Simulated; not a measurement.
A relaxation computed with an electronic-structure code, from input to last step.

```yaml
crystal:
  lattice:
    - [3.816328942, 2.203358542, 3.4366370165]
    - [-3.816328942, 2.203358542, 3.4366370165]
    - [0.0, -4.2597529383, 3.3424127199]
  atoms:
    - { symbol: In, position: [0.2702519987, 0.2702519987, 0.2702519987] }
    - { symbol: In, position: [0.7297480013, 0.7297480013, 0.7297480013] }
    - { symbol: P, position: [0.798289384, 0.2446976857, 0.798289384] }
    - { symbol: P, position: [0.798289384, 0.798289384, 0.2446976857] }
    - { symbol: P, position: [0.2446976857, 0.798289384, 0.798289384] }
    - { symbol: P, position: [0.201710616, 0.7553023143, 0.201710616] }
    - { symbol: P, position: [0.7553023143, 0.201710616, 0.201710616] }
    - { symbol: P, position: [0.201710616, 0.201710616, 0.7553023143] }
basis:
  ecutwfc: 500
kpoints:
  mp_grid: { grid: [6, 6, 6] }
hamiltonian:
  xc: r2scan
scf:
  occupations: { method: gaussian, width: 0.1 }
output:
  forces: true
  stress: true
  eigenvalues: true
relax:
  adjacent_minimum: "off"
  f_tol: 0.008
  max_steps: 40
  cell: { stress_tol: 0.015, fix: [a, b, gamma] }
```

```bash
dft run input.yaml --threads 2 --pin off --max-ram 5120MiB --backend cpu --events-out ev --progress --plain --runs-dir out
```

Method: DFT r2SCAN, scalar-relativistic, plane waves, PAW.

Of 8 frames 7 are shown, positions in Å and forces in eV/Å; the SCF threshold varies from step to step. Steps run on the plane waves of an earlier cell, with a Pulay correction in the pressure. The basis is chosen afresh for the last frame, the zero of the energies, and at times for earlier ones too; energy and pressure step there, also at an unchanged geometry.

```xyz
8
Lattice="3.8163 2.2034 3.4366 -3.8163 2.2034 3.4366 0.0000 -4.2598 3.3424" Properties=species:S:1:pos:R:3:forces:R:3 pbc="T T T" step=1 free_energy_over_end_meV_per_atom=5.89 pressure_GPa=-1.96
In    0.0000    0.0397    2.7608    0.0000    0.2394    0.0035
In    0.0000    0.1072    7.4549    0.0000   -0.2394   -0.0035
P     2.1127   -1.1024    6.2526    0.1752    0.3922    0.0938
P     0.0000    2.4755    6.3047    0.0000    0.4716    0.3261
P    -2.1127   -1.1024    6.2526   -0.1752    0.3922    0.0938
P    -2.1127    1.2494    3.9631   -0.1752   -0.3922   -0.0938
P     2.1127    1.2494    3.9631    0.1752   -0.3922   -0.0938
P     0.0000   -2.3285    3.9109    0.0000   -0.4716   -0.3261
8
Lattice="3.8163 2.1904 3.4449 -3.8163 2.1904 3.4449 0.0000 -4.2489 3.3596" Properties=species:S:1:pos:R:3:forces:R:3 pbc="T T T" step=2 free_energy_over_end_meV_per_atom=1.20 pressure_GPa=-1.64
In    0.0000    0.0942    2.7667    0.0000   -0.0399    0.0002
In    0.0000    0.0377    7.4827    0.0000    0.0399   -0.0002
P     2.1087   -1.1018    6.2704    0.1475    0.1710    0.0335
P     0.0000    2.4692    6.3590    0.0000    0.1062    0.1223
P    -2.1087   -1.1018    6.2704   -0.1475    0.1710    0.0335
P    -2.1087    1.2338    3.9790   -0.1475   -0.1710   -0.0335
P     2.1087    1.2338    3.9790    0.1475   -0.1710   -0.0335
P     0.0000   -2.3373    3.8904    0.0000   -0.1062   -0.1223
8
Lattice="3.8163 2.2171 3.4278 -3.8163 2.2171 3.4278 0.0000 -4.2296 3.2975" Properties=species:S:1:pos:R:3:forces:R:3 pbc="T T T" step=3 free_energy_over_end_meV_per_atom=1.04 pressure_GPa=-1.12
In    0.0000    0.1245    2.7506    0.0000   -0.0516    0.0198
In    0.0000    0.0801    7.4025    0.0000    0.0516   -0.0198
P     2.1260   -1.0398    6.2154    0.0458    0.0850   -0.0692
P     0.0000    2.5139    6.2863    0.0000    0.0779    0.1524
P    -2.1260   -1.0398    6.2154   -0.0458    0.0850   -0.0692
P    -2.1260    1.2444    3.9377   -0.0458   -0.0850    0.0692
P     2.1260    1.2444    3.9377    0.0458   -0.0850    0.0692
P     0.0000   -2.3094    3.8667    0.0000   -0.0779   -0.1524
8
Lattice="3.8163 2.2067 3.4345 -3.8163 2.2067 3.4345 0.0000 -4.2417 3.3247" Properties=species:S:1:pos:R:3:forces:R:3 pbc="T T T" step=4 free_energy_over_end_meV_per_atom=0.02 pressure_GPa=-1.27
In    0.0000    0.1039    2.7644    0.0000    0.0007   -0.0060
In    0.0000    0.0676    7.4293    0.0000   -0.0007    0.0060
P     2.1232   -1.0675    6.2314   -0.0203    0.0064    0.0000
P     0.0000    2.5048    6.3321    0.0000    0.0040   -0.0259
P    -2.1232   -1.0675    6.2314    0.0203    0.0064    0.0000
P    -2.1232    1.2391    3.9624    0.0203   -0.0064    0.0000
P     2.1232    1.2391    3.9624   -0.0203   -0.0064    0.0000
P     0.0000   -2.3332    3.8617    0.0000   -0.0040    0.0259
8
Lattice="3.8163 2.2060 3.4349 -3.8163 2.2060 3.4349 0.0000 -4.2435 3.3270" Properties=species:S:1:pos:R:3:forces:R:3 pbc="T T T" step=5 free_energy_over_end_meV_per_atom=-0.01 pressure_GPa=-1.33
In    0.0000    0.0982    2.7623    0.0000   -0.0012   -0.0017
In    0.0000    0.0704    7.4345    0.0000    0.0012    0.0017
P     2.1205   -1.0686    6.2361    0.0028    0.0038   -0.0006
P     0.0000    2.5050    6.3295    0.0000    0.0046   -0.0001
P    -2.1205   -1.0686    6.2361   -0.0028    0.0038   -0.0006
P    -2.1205    1.2372    3.9608   -0.0028   -0.0038    0.0006
P     2.1205    1.2372    3.9608    0.0028   -0.0038    0.0006
P     0.0000   -2.3364    3.8674    0.0000   -0.0046    0.0001
8
Lattice="3.8163 2.2060 3.4349 -3.8163 2.2060 3.4349 0.0000 -4.2435 3.3270" Properties=species:S:1:pos:R:3:forces:R:3 pbc="T T T" step=6 free_energy_over_end_meV_per_atom=0.00 pressure_GPa=-1.33
In    0.0000    0.0982    2.7623    0.0000   -0.0012   -0.0018
In    0.0000    0.0704    7.4345    0.0000    0.0012    0.0018
P     2.1205   -1.0686    6.2361    0.0028    0.0038   -0.0006
P     0.0000    2.5050    6.3295    0.0000    0.0046   -0.0001
P    -2.1205   -1.0686    6.2361   -0.0028    0.0038   -0.0006
P    -2.1205    1.2372    3.9608   -0.0028   -0.0038    0.0006
P     2.1205    1.2372    3.9608    0.0028   -0.0038    0.0006
P     0.0000   -2.3364    3.8674    0.0000   -0.0046    0.0001
8
Lattice="3.8163 2.2060 3.4349 -3.8163 2.2060 3.4349 0.0000 -4.2423 3.3262" Properties=species:S:1:pos:R:3:forces:R:3 pbc="T T T" step=8 free_energy_over_end_meV_per_atom=0.00 pressure_GPa=-1.31
In    0.0000    0.0981    2.7620    0.0000    0.0000    0.0005
In    0.0000    0.0717    7.4341    0.0000    0.0000   -0.0005
P     2.1206   -1.0672    6.2354   -0.0004    0.0003    0.0008
P     0.0000    2.5060    6.3288    0.0000   -0.0006    0.0009
P    -2.1206   -1.0672    6.2354    0.0004    0.0003    0.0008
P    -2.1206    1.2369    3.9607    0.0004   -0.0003   -0.0008
P     2.1206    1.2369    3.9607   -0.0004   -0.0003   -0.0008
P     0.0000   -2.3362    3.8673    0.0000    0.0006   -0.0009
```

The run took 2.2 min on 2 threads of Intel(R) Xeon(R) Platinum 8488C (Sapphire Rapids), on a shared host, peak memory 1.1 GiB.